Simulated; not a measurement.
CdCl$_{2}$: what symmetry allows forces and stress to be

```
Cd Cl
1.0
     1.85994    1.08086    5.85388
    -1.98643    1.09835    5.89241
    -0.04809   -2.26981    5.89046
Cd Cl
1 2
Cartesian
  0.0000 0.0000 0.0000
  -0.1663 -0.0485 13.1660
  -0.0083 -0.0421 4.4708
```

Computed with an electronic-structure code, DFT PBE, scalar-relativistic, plane waves, PAW.

Settings: cutoff 420 eV, Γ-centred mesh 9×9×9 on the computed 3-atom cell, Gaussian smearing of 0.02 eV; no spin polarisation.

This distorted cell has space group P-1, with 2 operations.

Question: Without a calculation: in which directions can each atom feel a force?

Answer: A force must be left unchanged by every operation that keeps its atom in place, so it lies in the space that those operations leave fixed. Atoms that the group maps onto each other feel forces of one size.
```json
{"atom": "Cd1", "site symmetry": "-1", "operations at the site": "2", "equivalent to atom": "1", "allowed force (Cartesian)": "none"}
{"atom": "Cl2", "site symmetry": "1", "operations at the site": "1", "equivalent to atom": "2", "allowed force (Cartesian)": "any direction"}
{"atom": "Cl3", "site symmetry": "1", "operations at the site": "1", "equivalent to atom": "2", "allowed force (Cartesian)": "any direction"}
```

That leaves 3 independent force components of 9. A relaxation in this cell that keeps the symmetry moves the atoms in these directions alone.

Question: And the stress tensor?

Answer: It must be invariant under the point group, which leaves 6 independent components.

Question: Do the computed values obey this?

Answer: Yes. Forces (eV/Å):
```
Cd1  0.000  0.000  0.000
Cl2  0.150 -0.005  0.225
Cl3 -0.150  0.005 -0.225
```

Stress (GPa, compression positive, xx yy zz yz xz xy): 2.50 2.25 2.55 0.00 0.87 0.31. The program imposes the same operations on density, forces and stress, so this confirms the analysis and is no independent test of the calculation.

 The cell holds layers, and where no dispersion correction was added their binding is poorly described.

The PBE single point behind this (3 atoms in its input) needed 51 s on one thread (processor not recorded). Launch command: `dft run input.yaml --threads 1 --pin off --max-ram 1331MiB --backend cpu --events-out ev --progress --plain --runs-dir out`. The program was a development build.
